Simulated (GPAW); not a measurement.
ZrPbO3, 5 atoms in the cell. It takes space group Amm2 (No. 38, orthorhombic). Conventional cell: a = 4.134 Å, b = 5.890 Å, c = 5.897 Å, α = 90.00°, β = 90.00°, γ = 90.00°. Around Pb (site symmetry mm2) lie 12 O at 2.83 to 3.07 Å. Around Zr (site symmetry mm2) lie 6 O at 2.06 to 2.11 Å. O (site symmetry mm2) has 2 Zr at 2.07 Å as nearest neighbours. O (site symmetry m) is surrounded by 2 Zr at 2.06 to 2.11 Å. 

- Program: GPAW 26.7.0
- Task: single point
- Functional: TB-mBJ
- Potentials or basis: GPAW PAW data sets for LDA (gpaw-data 1.2.1)
- Cutoff: 800 eV
- Basis: pw
- k mesh: 4 × 4 × 4
- Occupations: fermi-dirac, width 0.05 eV
- Spin: no spin polarisation
- Maxiter: 150

Potentials or basis: GPAW PAW data sets for LDA (gpaw-data 1.2.1), pw.

Launch:

```sh
$ OMP_NUM_THREADS=1 python run.py
```

Hardware: 1 thread of Arm Neoverse V2, with other jobs on the host.

How long does it take, and how much memory?

It took 4.8 min on 1 thread of Arm Neoverse V2, on a shared host, peak memory 0.47 GiB. Counts: scf iterations 43.
